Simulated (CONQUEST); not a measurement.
Crystal: HgS.

```
CELL_PARAMETERS angstrom
4.13778 0.00000 0.00000
0.00000 4.13778 0.00000
0.00000 0.00000 5.85170
ATOMIC_POSITIONS crystal
Hg 0.00000 0.00000 0.00000
Hg 0.50000 0.50000 0.50000
S 0.00000 0.50000 0.25000
S 0.50000 0.00000 0.75000
```

Measurements of this composition are mostly on another form, of space group No. 152.

Base run:

* Program: CONQUEST 1.3
* Functional: PBE
* Potentials or basis: PseudoDojo NC PBE, SZP, grid cutoff 120 Ha
* k mesh: 7 × 7 × 5
* Occupations: fermi-dirac, width 0.05 eV
* Spin: no spin polarisation

Its results: band gap on the k mesh none (metal or under the smearing width); pressure 6.4 GPa.

Problem. After a change of settings the same cell gave: band gap on the k mesh none (metal or under the smearing width); pressure 17.0 GPa. Which change was it?
A. potentials or basis from PseudoDojo NC PBE, SZP, grid cutoff 120 Ha to PseudoDojo NC PBE, SZ, grid cutoff 120 Ha
B. potentials or basis from PseudoDojo NC PBE, SZP, grid cutoff 120 Ha to PseudoDojo NC PBE, DZ, grid cutoff 120 Ha
C. k mesh from 7 × 7 × 5 to 4 × 4 × 3
D. potentials or basis from PseudoDojo NC PBE, SZP, grid cutoff 120 Ha to PseudoDojo NC PBE, DZP, grid cutoff 120 Ha

Solution. A.

Caveats: the atomic basis is small; the box holds several primitive cells, so bands are folded and the points are those of the box's own zone; the basis of atomic orbitals isn't converged, which shifts pressures, moduli and gaps; so large a pressure means that the cell lies far from this level's equilibrium, or that cutoff or potentials fall short (some runs).

Cost: 8 timed runs behind this (PBE single point) took 7 to 24 s of wall time each (median 13 s), on one thread of Intel Xeon 6975P-C (Granite Rapids). Launch command: `Conquest`. The hosts were shared with other jobs, which can slow a run.
